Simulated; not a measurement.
## BaO: axial (c/a) deformation path

Computed with an electronic-structure code, DFT LDA, scalar-relativistic, plane waves, PAW. Settings: plane waves to 420 eV, k-mesh 9×9×6 (Γ-centred), Gaussian smearing 0.05 eV. No spin polarisation. Energies are free energies at this smearing, counted from the undisturbed cell; pressure is positive in compression.

The starting cell (as given, not relaxed at this level; it stands at -6.2 GPa; this form isn't the usual structure):

```xyz
4
Lattice="3.8186 0.0000 0.0000 -1.9093 3.3070 0.0000 0.0000 0.0000 6.6542" Properties=species:S:1:pos:R:3 pbc="T T T"
Ba    0.0000    2.2047    1.6635
Ba    1.9093    1.1023    4.9906
O     0.0000    0.0000    3.3271
O     0.0000    0.0000    0.0000
```

At fixed volume and fractional coordinates, lengths along (0.000, 0.000, 1.000) are scaled against those across it; ρ is that ratio over its starting value.

| ρ | ΔE (meV/atom) |
| --- | --- |
| 0.800 | 241.0 |
| 0.850 | 128.6 |
| 0.920 | 33.4 |
| 0.960 | 7.4 |
| 1.000 | 0.0 |
| 1.050 | 15.2 |
| 1.100 | 55.8 |
| 1.200 | 208.3 |
| 1.300 | 448.1 |

Question: Predict the pressure (GPa) at each point.

Answer:
```csv
ρ,pressure (GPa)
0.800,-6.2
0.850,-6.0
0.920,-5.9
0.960,-6.0
1.000,-6.2
1.050,-6.5
1.100,-7.0
1.200,-8.0
1.300,-9.0
```

Cost: 9 runs of about 1.4 core-minutes in all, on Arm Neoverse N1 (shared hosts).